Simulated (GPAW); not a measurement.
# La3AlN: equation of state with r2SCAN

La3AlN:

```
CELL_PARAMETERS angstrom
5.09752 0.00000 0.00000
0.00000 5.09752 0.00000
0.00000 0.00000 5.09752
ATOMIC_POSITIONS crystal
La 0.50000 0.00000 0.50000
La 0.00000 0.50000 0.50000
La 0.50000 0.50000 0.00000
Al 0.00000 0.00000 0.00000
N 0.50000 0.50000 0.50000
```

The cell comes from a database or a generator and needn't be the stable form of this composition.

| Quantity | Value |
| --- | --- |
| Program | GPAW 26.7.0 |
| Task | equation of state |
| Functional | r2SCAN |
| Potentials or basis | GPAW PAW data sets (gpaw-data 1.2.1) |
| Cutoff | 800 eV |
| Basis | pw |
| k mesh | 5 × 5 × 5 |
| Occupations | fermi-dirac, width 0.05 eV |
| Spin | no spin polarisation |

| Property | Result |
| --- | --- |
| Equilibrium volume | 26.63 Å³/atom (rough: see the caveat) |
| Bulk modulus | 70 GPa (rough) |

Energy against volume, from the lowest point:
```
volume (Å³/atom)  energy (meV/atom)
          24.902              26.82
          25.432              12.39
          25.962               3.60
          26.491               0.00
          27.021               1.11
          27.551               6.52
          28.081              15.85
```

Wall time 27 min on 1 thread of Arm Neoverse V2 (shared host), peak memory 5.5 GiB.

Caveat: one-centre terms of the f shell are cut off; the PAW data sets were made with another functional, which shifts forces and pressure a little. The run has no spin-orbit coupling, so splittings on La are missing.
